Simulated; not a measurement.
Runs of the program on Ti. The structure is hexagonal, space group P6_3/mmc (No. 194). The conventional cell has a = 2.950 Å, b = 2.950 Å, c = 4.680 Å, α = 90.00°, β = 90.00°, γ = 120.00°. Ti (site symmetry -6m2) has 12 Ti at 2.89 to 2.95 Å as nearest neighbours.

```tsv
level	pressure (GPa)
LDA	-9.8
r2SCAN	(a)
PBE	-1.5
PBEsol	-5.7
```

Alike in all rows: task band structure; potentials or basis all-electron LAPW, scalar-relativistic; no spin polarisation; cell as given; k mesh 10 × 10 × 6; cutoff (eV) 220; smearing fermi-dirac 0.05 eV; basis error allowed 0.001 eV/atom.

Fill in the values left out.

(a) -2.1.

Run times: 4 timed runs behind this (inputs of 2 atoms) took 9.1 to 12 s of wall time each, on one thread of AMD EPYC 7R43 (Zen 3) or Arm Neoverse V2. The hosts were shared, so the times are rough. The program was a development build.
